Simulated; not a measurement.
**Relaxation of CaCd**

The calculation used DFT PBE, scalar-relativistic, plane waves, PAW. Settings: 420 eV cutoff, 12×12×12 k-mesh, Gaussian smearing of 0.10 eV, no spin polarisation.

What was changed: relaxed at 10 GPa.

Other phases may be more stable at this pressure.

Input:

```yaml
crystal:
  lattice:
    - [3.598123278, 0.0, 0.0]
    - [0.0, 3.598123278, 0.0]
    - [0.0, 0.0, 3.598123278]
  atoms:
    - { symbol: Ca, position: [0.0, 0.0, 0.0] }
    - { symbol: Cd, position: [0.5, 0.5, 0.5] }
basis:
  ecutwfc: 420
kpoints:
  mp_grid: { grid: [12, 12, 12] }
hamiltonian:
  xc: pbe
scf:
  occupations: { method: gaussian, width: 0.1 }
output:
  forces: true
  stress: true
  eigenvalues: true
relax:
  adjacent_minimum: "off"
  f_tol: 0.008
  max_steps: 50
  cell: { stress_tol: 0.08, p_target: 10.0 }
```

F is the free energy. Steps run on the plane waves of an earlier cell, but the last one, and at times one on the way, on a freshly chosen basis, so a repeated geometry can differ a little in energy. The relaxation lowers the enthalpy F + PV at the target pressure, so F itself can rise.

Steps:

| step | F − F(1) (eV) | largest force component (eV/Å) | V (Å³/atom) | P (GPa) |
| --- | --- | --- | --- | --- |
| 1 | 0.0000 | 0.000 | 23.292 | 9.75 |
| 2 | 0.0160 | 0.000 | 23.162 | 10.15 |
| 3 | 0.0100 | 0.000 | 23.210 | 10.00 |
| 4 | 0.0100 | 0.000 | 23.210 | 10.00 |

Relaxed structure:

```xyz
2
Lattice="3.5939 0.0000 0.0000 0.0000 3.5939 0.0000 0.0000 0.0000 3.5939" Properties=species:S:1:pos:R:3 pbc="T T T"
Ca    0.0000    0.0000    0.0000
Cd    1.7970    1.7970    1.7970
```

It takes space group Pm-3m (No. 221, cubic). Conventional cell: a = 3.594 Å, b = 3.594 Å, c = 3.594 Å, α = 90.00°, β = 90.00°, γ = 90.00°. Ca (site symmetry m-3m) has 8 Cd at 3.11 Å as nearest neighbours. Cd (site symmetry m-3m) has 8 Ca at 3.11 Å as nearest neighbours.

The run converged. The run took roughly 14 core-seconds.